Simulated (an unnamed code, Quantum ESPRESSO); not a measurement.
Given: the input of a run of Quantum ESPRESSO 7.5 on CrBr2. Atoms were shifted at random by some hundredths of an Å from the given cell, which wasn't relaxed again for these runs. The cell is a database's computed one, not the measured one.

File pw.in:

```
&CONTROL
  calculation = 'scf'
  prefix = 'pwscf'
  outdir = './tmp'
  pseudo_dir = './pseudo'
  tprnfor = .true.
  tstress = .true.
  disk_io = 'nowf'
/
&SYSTEM
  ibrav = 0
  nat = 3
  ntyp = 2
  ecutwfc = 45
  ecutrho = 360
  nbnd = 24
  occupations = 'smearing'
  smearing = 'fd'
  degauss = 0.00367493
  nspin = 2
  starting_magnetization(1) = 0
  starting_magnetization(2) = 0.2143
/
&ELECTRONS
  conv_thr = 6d-10
  electron_maxstep = 120
  mixing_beta = 0.3
/
ATOMIC_SPECIES
Br    79.9040 br_pbesol_v1.4.uspp.F.UPF
Cr    51.9961 cr_pbesol_v1.5.uspp.F.UPF
CELL_PARAMETERS angstrom
   3.7446690000   -1.8310550000    0.0000000000
   3.7446690000    1.8310550000    0.0000000000
  -0.7268470000    0.0000000000    6.4659460000
ATOMIC_POSITIONS crystal
Br     0.3473910000    0.3484580000    0.7662900000
Br     0.6659160000    0.6435010000    0.2311100000
Cr     0.0080930000   -0.0126340000   -0.0029700000
K_POINTS automatic
8 8 4 0 0 0
```

Potentials or basis: GBRV 1.5 PBEsol.

Run with:

```sh
$ OMP_NUM_THREADS=1 mpirun -n 2 pw.x -nk 2 -in pw.in > pw.out
```

Task: What does the same run look like in the unnamed code? Potentials or basis there: all-electron LAPW, scalar-relativistic.

Result: As run (cutoffs and basis follow the program's own potentials, and thresholds, step limits or extra output files can differ):

Contents of input.yaml:

```yaml
crystal:
  lattice:
    - [3.744669, -1.831055, 0.0]
    - [3.744669, 1.831055, 0.0]
    - [-0.726847, 0.0, 6.465946]
  atoms:
    - { symbol: Br, position: [0.347391, 0.348458, 0.76629] }
    - { symbol: Br, position: [0.665916, 0.643501, 0.23111] }
    - { symbol: Cr, position: [0.008093, -0.012634, -0.00297], spin: 3.0 }
kpoints:
  mp_grid: { grid: [8, 8, 4] }
scf:
  occupations: { method: fermi_dirac, width: 0.05 }
hamiltonian:
  xc: pbesol
  pseudopotentials: { kind: all_electron, lapw: { basis_error: 0.001 } }
magnetization:
  spin_polarized: true
output:
  forces: true
  stress: true
  eigenvalues: true
  populations: true
```

Potentials or basis: all-electron LAPW, scalar-relativistic.

Run with:

```console
$ dft run input.yaml --threads 4 --pin off --max-ram 12288MiB --backend cpu --events-out ev --progress --plain --runs-dir out
```

Both were run:

|  | Quantum ESPRESSO | unnamed code |
| --- | --- | --- |
| Pressure | -2.7 GPa | -2.8 GPa |
| Largest force | 0.580 eV/Å | 0.594 eV/Å |
| Net moment | 4.00 μB per cell | 4.00 μB per cell |
| Absolute moment | 4.22 μB per cell | 4.21 μB per cell |

Where the unnamed code's input types no cutoff or centring, it takes its own default and a Γ-centred mesh.

The magnetic state is the one that the start led to; the real crystal's order can differ.

Pressure is positive in compression.

Wall times with 3 atoms in the input: PBEsol single point in the unnamed code, 1.7 min on 4 threads, on Arm Neoverse V2. Each time covers all that its run computed. The hosts were shared, so the times are rough. The unnamed code was a development build.
